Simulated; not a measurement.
NaMgF3:

```
Mg Na F
1.0
     3.95084    0.00000    0.00000
     0.00000    3.95084    0.00000
     0.00000    0.00000    3.95084
Mg Na F
1 1 3
Direct
  0.50000 0.50000 0.50000
  0.00000 0.00000 0.00000
  0.00000 0.50000 0.50000
  0.50000 0.00000 0.50000
  0.50000 0.50000 0.00000
```

The cell comes from a database or a generator and needn't be the stable form of this composition.

Base run:

```yaml
Program: an electronic-structure code
Functional: PBE0
Potentials_or_basis: built-in PAW
Cutoff: 420 eV
Density_cutoff: 1680 eV
k_mesh: 6 × 6 × 6
Occupations: fermi-dirac, width 0.05 eV
Spin: no spin polarisation
```

Its results: band gap on the k mesh 8.87 eV, indirect (least direct gap 9.30 eV).

Q: After a change of settings the same cell gave: band gap on the k mesh 8.10 eV, indirect (least direct gap 8.54 eV). Which change was it?
A. functional from PBE0 to HSE06
B. functional from PBE0 to LDA; k mesh from 6 × 6 × 6 to 7 × 7 × 7
C. functional from PBE0 to LDA; occupations from fermi-dirac, width 0.05 eV to fixed; potential files from those of the base run to others of the same set
D. k mesh from 6 × 6 × 6 to 4 × 4 × 4; occupations from fermi-dirac, width 0.05 eV to fixed; potential files from those of the base run to others of the same set

A: A.

Not every run made on this cell is shown here.

Time and hardware: 9 timed runs behind this (inputs of 5 atoms) needed 0.96 to 55 s of wall time each (median 5.2 s), on 2 threads of AMD EPYC 7R13 (Zen 3) or AMD EPYC 7R43 (Zen 3), plus one NVIDIA H100 GPU for 3 of the runs. The hosts were shared, so the times are rough. The program was a development build.
